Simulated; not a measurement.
**WS$_{2}$: a faulty run and its cure**

Someone meant to compute WS$_{2}$ with PBE, plane waves and PAW and wrote this input.

```yaml
crystal:
  lattice:
    - [3.1829541699, 0.0, 0.0]
    - [-1.591477085, 2.7565191702, 0.0]
    - [0.0, 0.0, 28.53221786]
  atoms:
    - { symbol: W, position: [0.6666666667, 0.3333333333, 0.65928643] }
    - { symbol: W, position: [0.3333333333, 0.6666666667, 0.88553378] }
    - { symbol: W, position: [0.3333333333, 0.6666666667, 0.43436168] }
    - { symbol: S, position: [0.6666666667, 0.3333333333, 0.94018573] }
    - { symbol: S, position: [0.6666666667, 0.3333333333, 0.48903042] }
    - { symbol: S, position: [0.3333333333, 0.6666666667, 0.71395221] }
    - { symbol: S, position: [0.6666666667, 0.3333333333, 0.83084828] }
    - { symbol: S, position: [0.6666666667, 0.3333333333, 0.37971025] }
    - { symbol: S, position: [0.3333333333, 0.6666666667, 0.60462521] }
basis:
  ecutwfc: 420
kpoints:
  mp_grid: { grid: [12, 12, 1] }
hamiltonian:
  xc: pbe
scf:
  occupations: { method: gaussian, width: 0.02 }
  max_iter: 12
  convergence: { dr2_threshold: "1e-19 eV" }
output:
  forces: true
  stress: true
  eigenvalues: true
```

Command:

```bash
dft run input.yaml --threads 2 --pin off --max-ram 5120MiB --backend cpu --events-out ev --progress --plain --runs-dir out
```

The program printed (HF is the Harris–Foulkes energy, dr2 the density residual in eV):

```text
Pseudopotential: W, paw, valence charge 14, recommended cutoff 420 eV (normal)
Pseudopotential: S, paw, valence charge 6, recommended cutoff 420 eV (normal)
Crystal: 9 atoms, lattice volume = 250.338 Å³
Basis set: ecut = 420 eV, 4931 PW (Γ), exchange–correlation on 48×48×384 points (8 copies of the dense FFT grid, shifted against one another)
Bands: 48, of which v1, the nominal top of the filled ones, is band 39 counted from 1 (38 counted from 0)
Symmetry: 6 space group operations
Space group: P3m1 (ITA 156), of the structure as read, at distance tolerance 6.3e-5 Å
k-points: 19 of 144 (time reversal used)
Initial density: superposition of atomic densities, corrected by the library's trained network
SCF iter   1: HF=-36574.259092 eV  Δρ=4.45e-3  dr2=7.56e-2
SCF iter   2: HF=-36574.262058 eV  Δρ=2.32e-3  dr2=7.99e-3
SCF iter   3: HF=-36574.266492 eV  Δρ=1.30e-3  dr2=1.81e-3
SCF iter   4: HF=-36574.268911 eV  Δρ=5.33e-4  dr2=4.87e-4
   ...
SCF iter  10: HF=-36574.269343 eV  Δρ=3.42e-7  dr2=6.13e-10
SCF iter  11: HF=-36574.269343 eV  Δρ=1.47e-7  dr2=2.06e-10
SCF iter  12: HF=-36574.269343 eV  Δρ=4.85e-8  dr2=1.70e-11
Error: did not converge after 12 iterations: dr2 = 1.70e-11 (threshold 1.00e-19), under the density mixer `msr1`, which `scf.mixing.algorithm: auto` chose by the deck's other keys (type `scf.mixing.algorithm: msr1` to keep it); raise `scf.max_iter`, which need not help a stalled SCF …
```

Task: What is wrong, and how is it cured?

Result: The fault is an SCF threshold too tight for the iterations allowed. The residual can't fall so far within the iterations allowed. The cure is the default threshold.

The change to the input:

```diff
 scf:
-  max_iter: 12
-  convergence: { dr2_threshold: "1e-19 eV" }
```

With the mended input the run converges and gives a pressure of 1.24 GPa, a largest force of 0.266 eV/Å, a gap on the mesh of 1.34 eV.

The mended run took 25 s on 2 threads of Intel(R) Xeon(R) Processor @ 2.50GHz (Skylake/Cascade Lake), on a shared host, peak memory 0.58 GiB.

This form isn't the usual stable structure of the compound.